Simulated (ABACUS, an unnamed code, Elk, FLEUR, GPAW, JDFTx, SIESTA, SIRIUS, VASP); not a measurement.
MgO: 10 runs at one level of theory

```
Mg O
1.0
     0.00000    2.09700    2.09700
     2.09700    0.00000    2.09700
     2.09700    2.09700    0.00000
Mg O
1 1
Direct
  0.00000 0.00000 0.00000
  0.50000 0.50000 0.50000
```

The cell is a database's computed one, not the measured one.

Alike in all runs: task equation of state; functional PBEsol; k mesh 11 × 11 × 11; occupations fermi-dirac, width 0.05 eV; no spin polarisation; no spin-orbit coupling.

| program and potentials | plane-wave cutoff (eV) | notes | equilibrium volume (Å³/atom) | bulk modulus (GPa) |
| --- | --- | --- | --- | --- |
| ABACUS, PseudoDojo NC SR 0.4.1 PBEsol standard, plane waves | 1143 | - | 9.35 | 157.5 |
| SIESTA, files PseudoDojo sr-pbesol-0.4.1-standard, DZP (energy shift 0.003 Ry; two zetas on semicore shells) | - | atomic basis | 9.55 | 152.3 |
| JDFTx, PseudoDojo-SR-PBEsol-0.4.1-standard with smoothed tails | 1143 | - | 9.35 | 157.4 |
| SIRIUS, all-electron FP-LAPW, apw+lo standard | - | - | 9.35 | 157.8 |
| FLEUR, all-electron, FLAPW | - | - | 9.36 | 157.3 |
| GPAW, PAW data sets generated for this functional | 800 | - | 9.41 | 158.1 |
| SIRIUS, PseudoDojo 0.4.1 PBEsol standard (scalar relativistic) | 1152 | - | 9.35 | 157.4 |
| VASP, PBE PAW files Mg, O, 520 eV | 520 | potentials made for PBE | 9.34 | 160.4 |
| Elk, all-electron APW+lo, large basis | - | - | 9.36 | 157.2 |
| unnamed code, all-electron LAPW, scalar-relativistic | - | - | 9.36 | 157.3 |

The equilibrium volume spans 9.34 (VASP, PBE PAW files Mg, O, 520 eV) to 9.55 Å³/atom (SIESTA, files PseudoDojo sr-pbesol-0.4.1-standard, DZP (energy shift 0.003 Ry; two zetas on semicore shells)), with all-electron results at 9.35 to 9.36. The bulk modulus spans 152.3 (SIESTA, files PseudoDojo sr-pbesol-0.4.1-standard, DZP (energy shift 0.003 Ry; two zetas on semicore shells)) to 160.4 GPa (VASP, PBE PAW files Mg, O, 520 eV), with all-electron results at 157.2 to 157.8. Rows in atomic bases carry the error of their basis and grid, which can be large.

Differences between rows come from potentials, basis sets and numerical settings, since the functional is the same but for its coding. Runs on potential files found faulty are left out.

Wall-clock times with 2 atoms in the input: PBEsol equation of state in the unnamed code, 43 s on one thread. The times give a sense of scale. The hosts were shared, and the unnamed code was a development build.
